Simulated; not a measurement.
## Symmetry broken, then relaxed in ZrO₂

Computed with DFT PBE, scalar-relativistic, plane waves, PAW. The runs took a 420 eV cutoff, a Γ-centred 6×6×4 mesh and Gaussian smearing (0.05 eV). No spin polarisation. Energies are free energies at this smearing, counted from the undisturbed cell; pressure is positive in compression.

The undisturbed cell (relaxed at this level; this form isn't the usual structure):

```xyz
6
Lattice="3.6211 0.0000 0.0000 0.0000 3.6211 0.0000 0.0000 0.0000 5.2825" Properties=species:S:1:pos:R:3 pbc="T T T"
Zr    0.0000    0.0000    0.0000
Zr    1.8105    1.8105    2.6412
O     0.0000    1.8105    1.0184
O     0.0000    1.8105    3.6596
O     1.8105    0.0000    1.6228
O     1.8105    0.0000    4.2641
```

The atoms are displaced (Å, in the unstrained cell):

| atom | ux | uy | uz |
| --- | --- | --- | --- |
| Zr1 | -0.005 | 0.053 | 0.026 |
| Zr2 | 0.042 | -0.018 | -0.047 |
| O3 | 0.001 | 0.010 | 0.038 |
| O4 | 0.025 | 0.031 | 0.004 |
| O5 | 0.023 | -0.103 | -0.033 |
| O6 | -0.087 | 0.027 | 0.013 |

The atoms are then relaxed in that fixed cell.

**Question.** Does the relaxation return to the undisturbed structure?

**Answer.** Yes (up to a choice of domain or origin): same space group and volume, and an energy 0.0 meV/atom from it. The disturbance itself cost 36.1 meV/atom. The final space group reads P4_2/nmc (tolerance 0.05 Å) and the volume changes by 0.00 %.

Final structure:

```yaml
crystal:
  lattice:
    - [3.62107, 0.00000, 0.00000]
    - [0.00000, 3.62107, 0.00000]
    - [0.00000, 0.00000, 5.28246]
  atoms:
    - { symbol: Zr, position: [0.00039, 0.00019, 0.00000] }
    - { symbol: Zr, position: [0.50038, 0.50020, 0.50000] }
    - { symbol: O, position: [0.99934, 0.50014, 0.19282] }
    - { symbol: O, position: [0.00028, 0.49966, 0.69282] }
    - { symbol: O, position: [0.49934, 0.00014, 0.30718] }
    - { symbol: O, position: [0.50028, 0.99966, 0.80718] }
```

The relaxation, step by step (energy from the first step):

```
step  ΔE (meV/atom) largest force component (eV/Å) pressure (GPa)
   1            0.0                           1.688             n/a
   2          -14.3                           1.122             n/a
   3          -36.0                           0.013             n/a
   4          -36.0                           0.013             n/a
   5          -36.1                           0.001             n/a
```

Frames along the relaxation (Å, eV/Å):

```xyz
6
Lattice="3.621 0.000 0.000 0.000 3.621 0.000 0.000 0.000 5.282" Properties=species:S:1:pos:R:3:forces:R:3 pbc="T T T" step=1
Zr   -0.005    0.053    0.026   -0.554   -0.458   -0.819
Zr    1.853    1.793    2.594   -0.160   -0.687    1.246
O     0.001    1.821    1.056    0.026   -0.425   -0.165
O     0.025    1.841    3.664   -0.656   -0.199   -0.153
O     1.833   -0.103    1.590   -0.127    1.688    0.045
O     1.724    0.027    4.277    1.471    0.081   -0.154
6
Lattice="3.621 0.000 0.000 0.000 3.621 0.000 0.000 0.000 5.282" Properties=species:S:1:pos:R:3:forces:R:3 pbc="T T T" step=2
Zr    0.056   -0.031   -0.029   -0.372   -0.167    0.623
Zr    1.786    1.870    2.646   -0.117   -0.424   -0.341
O    -0.024    1.734    1.028    0.337    1.122   -0.159
O    -0.059    1.801    3.679    0.962    0.309   -0.069
O     1.832    0.025    1.629   -0.379   -0.453   -0.059
O     1.840    0.033    4.253   -0.431   -0.387    0.006
6
Lattice="3.621 0.000 0.000 0.000 3.621 0.000 0.000 0.000 5.282" Properties=species:S:1:pos:R:3:forces:R:3 pbc="T T T" step=3
Zr    0.008    0.003   -0.001   -0.009    0.006    0.006
Zr    1.817    1.815    2.641   -0.003   -0.006    0.007
O    -0.013    1.813    1.017    0.008   -0.004    0.005
O     0.005    1.804    3.658    0.002    0.007    0.005
O     1.798    0.003    1.625    0.002   -0.004   -0.013
O     1.816   -0.007    4.266    0.000   -0.001   -0.010
6
Lattice="3.621 0.000 0.000 0.000 3.621 0.000 0.000 0.000 5.282" Properties=species:S:1:pos:R:3:forces:R:3 pbc="T T T" step=4
Zr    0.008    0.003   -0.001   -0.010    0.008    0.006
Zr    1.817    1.815    2.641   -0.002   -0.007    0.007
O    -0.013    1.813    1.017    0.008   -0.004    0.005
O     0.005    1.804    3.658    0.001    0.006    0.004
O     1.798    0.003    1.625    0.003   -0.003   -0.013
O     1.816   -0.007    4.266    0.000    0.000   -0.010
6
Lattice="3.621 0.000 0.000 0.000 3.621 0.000 0.000 0.000 5.282" Properties=species:S:1:pos:R:3:forces:R:3 pbc="T T T" step=5
Zr    0.001    0.001    0.000   -0.001    0.000    0.000
Zr    1.812    1.811    2.641    0.000    0.000    0.000
O    -0.002    1.811    1.019    0.001    0.000   -0.001
O     0.001    1.809    3.660    0.000    0.001   -0.001
O     1.808    0.001    1.623    0.001    0.000    0.001
O     1.812   -0.001    4.264    0.000    0.001    0.001
```

Cost: 3 runs of about 1.5 core-minutes in all, on Arm Neoverse V2 (shared hosts).